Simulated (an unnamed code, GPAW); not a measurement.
NbRu3: energy against volume and a worked fit

```cif
data_structure
_symmetry_space_group_name_H-M 'Pm-3m'
_symmetry_Int_Tables_number 221
_cell_length_a 3.8851
_cell_length_b 3.8851
_cell_length_c 3.8851
_cell_angle_alpha 90.000
_cell_angle_beta 90.000
_cell_angle_gamma 90.000
_cell_volume 58.64
loop_
_atom_site_label
_atom_site_type_symbol
_atom_site_symmetry_multiplicity
_atom_site_Wyckoff_symbol
_atom_site_fract_x
_atom_site_fract_y
_atom_site_fract_z
_atom_site_occupancy
Ru1 Ru 3 c 0.50000 0.00000 0.50000 1
Nb1 Nb 1 a 0.00000 0.00000 0.00000 1
```

The cell comes from a database or a generator and needn't be the stable form of this composition.

The cell was scaled at fixed shape and fractions and run with the unnamed code, all-electron LAPW, scalar-relativistic; LDA, k mesh 7 × 7 × 7 on the cell of 4 atoms, fermi-dirac occupations of 0.05 eV, no spin polarisation, no spin-orbit coupling. Energies are those that the program minimises, any entropy of the smearing included. For a metal such a mesh isn't converged to the digits shown.

```csv
V (Å³/atom),energy over the lowest row (meV/atom)
13.7809,3.85
14.0741,0.00
14.3673,7.80
14.6606,26.01
14.9538,?
15.2470,89.18
15.5402,132.23
```

Q: Fit the third-order Birch-Murnaghan form, give V0, B0 and B′, and predict the energy left open.

A: With y = (V0/V)^(2/3), E = E0 + (9 V0 B0/16) [(y - 1)³ B′ + (y - 1)² (6 - 4y)]. Least squares through the rows shown give V0 = 14.0193 Å³/atom, E0 = -0.21 meV, B0 = 311.1 GPa (1 eV/Å³ = 160.218 GPa) and B′ = 4.54, with a largest miss of 0.01 meV. At V = 14.9538 the form with these constants gives 53.47 meV; the run gave 53.47 meV an atom. Other set-ups at this level, from all their volumes (Å³/atom, GPa): GPAW, the program's PAW data sets (release 1.2.1) made for this functional: V0 13.950, B0 309.

Wall times with 4 atoms in the input: LDA equation of state in the unnamed code, 91 s on 2 threads, on Arm Neoverse V1. The times give a sense of scale. The hosts were shared, so the times are rough. The unnamed code was a development build.
